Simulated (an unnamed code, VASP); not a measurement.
# One calculation of TiO, two programs

```
CELL_PARAMETERS angstrom
3.05107 0.00000 0.00000
-1.52554 2.64231 0.00000
0.00000 0.00000 3.25914
ATOMIC_POSITIONS crystal
Ti 0.66667 0.33333 0.00000
O 0.00000 0.00000 0.50000
```

Change from the starting cell: volume scaled by 1.02.

Alike in both runs: task single point; functional PBEsol; k mesh 10 × 10 × 8; occupations fermi-dirac, width 0.05 eV; no spin polarisation.

```csv
,VASP,unnamed code
version,VASP 6.6.1,unnamed code
potentials or method,"VASP PAW PBE potentials, release 64 (Ti_sv, O)",unnamed-code PAW
plane-wave cutoff (eV),520,420
valence electrons in the cell,18,18
```

|  | VASP | unnamed code | unnamed code less VASP |
| --- | --- | --- | --- |
| gap on the k mesh at the Fermi level (eV) | none | none | - |
| pressure (GPa) | -41.0 | -41.1 | -0.11 |
| largest component of the traceless stress (GPa) | 13.00 | 12.95 | -0.055 |

A gap of «none» marks a metal or a gap that the smearing closes. The functional is the same, so the differences come from potentials, cutoffs and numerics.

Caveats: semilocal functionals often make such compounds metallic where correlation or magnetic order opens a gap, which also shifts bond lengths; the cell as given lies far from equilibrium (VASP); the potentials were made for another functional, which shifts forces and pressure (VASP); the pressure holds a Pulay correction of +0.5 GPa for the finite cutoff (unnamed code); the PAW data sets come from PBE, with cores solved anew for the run's functional, which leaves a small shift of forces and pressure (unnamed code).

How long it took:

- unnamed code: 1.7 s of wall time on 1 thread of an Intel Xeon at 2.3 GHz, started by `dft run input.yaml --threads 1 --pin off --max-ram 3584MiB --backend cpu --events-out ev --progress --plain --runs-dir out`.

Each run was timed once on a shared host, so it is rough. A run may also have computed things that aren't shown. The unnamed code was a development build. These times show the scale of the cost.
